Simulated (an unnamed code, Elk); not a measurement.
How settings move the results for NaH

```
Na H
1.0
     0.00000    2.44000    2.44000
     2.44000    0.00000    2.44000
     2.44000    2.44000    0.00000
Na H
1 1
Direct
  0.00000 0.00000 0.00000
  0.50000 0.50000 0.50000
```

Atom numbers follow the list: Na1, H2.

Conventional cell: a = 4.880 Å, b = 4.880 Å, c = 4.880 Å, α = 90.00°, β = 90.00°, γ = 90.00°. Na (atom 1) has 6 H at 2.44 Å as nearest neighbours. Around H (atom 2) lie 6 Na at 2.44 Å.

The cell is COD entry 9008680, as deposited and not checked against the literature; nothing was relaxed.

Sphere radii of the base run: Na 2.20, H 1.40 bohr.

Method: DFT, PBE, all-electron APW+lo, Dirac cores, scalar-relativistic bands in Elk 11.2.3 with local patches.

Settings: a Γ-centred 8×8×8 k mesh, Fermi–Dirac smearing of 0.0272 eV, R·Kmax = 8 on the mean sphere radius, lmax = 10, no spin polarisation; Elk's stock basis has no local orbital for empty d or f shells, so empty levels can lie too high; the unnamed code's LAPW agrees with Elk's plain run of this crystal within 0.15 eV in the gap (where the two part, Elk's levels and gaps are left out). One setting is then changed at a time.

```json
{"k mesh": "8×8×8 (base)", "free energy less the base's (meV/atom)": "0.0", "gap on the mesh (eV)": "3.712", "Na1 1s below the valence-band top (eV)": "1027.11", "charge in the sphere of Na1 (e)": "10.048", "loops": "19", "basis size at Γ": "302"}
{"k mesh": "2×2×2", "free energy less the base's (meV/atom)": "166", "gap on the mesh (eV)": "3.753", "Na1 1s below the valence-band top (eV)": "1027.30", "charge in the sphere of Na1 (e)": "10.038", "loops": "19", "basis size at Γ": "302"}
{"k mesh": "4×4×4", "free energy less the base's (meV/atom)": "0.0", "gap on the mesh (eV)": "3.712", "Na1 1s below the valence-band top (eV)": "1027.11", "charge in the sphere of Na1 (e)": "10.048", "loops": "19", "basis size at Γ": "302"}
{"k mesh": "6×6×6", "free energy less the base's (meV/atom)": "0.0", "gap on the mesh (eV)": "3.755", "Na1 1s below the valence-band top (eV)": "1027.07", "charge in the sphere of Na1 (e)": "10.048", "loops": "19", "basis size at Γ": "302"}
{"k mesh": "11×11×11", "free energy less the base's (meV/atom)": "0.0", "gap on the mesh (eV)": "3.908", "Na1 1s below the valence-band top (eV)": "1027.07", "charge in the sphere of Na1 (e)": "10.048", "loops": "19", "basis size at Γ": "302"}
```

Wall times with 2 atoms in the input: unnamed code, 4.1 s on one thread of Arm Neoverse V1. The times give a sense of scale. Some hosts were shared with other jobs. The unnamed code was a development build.
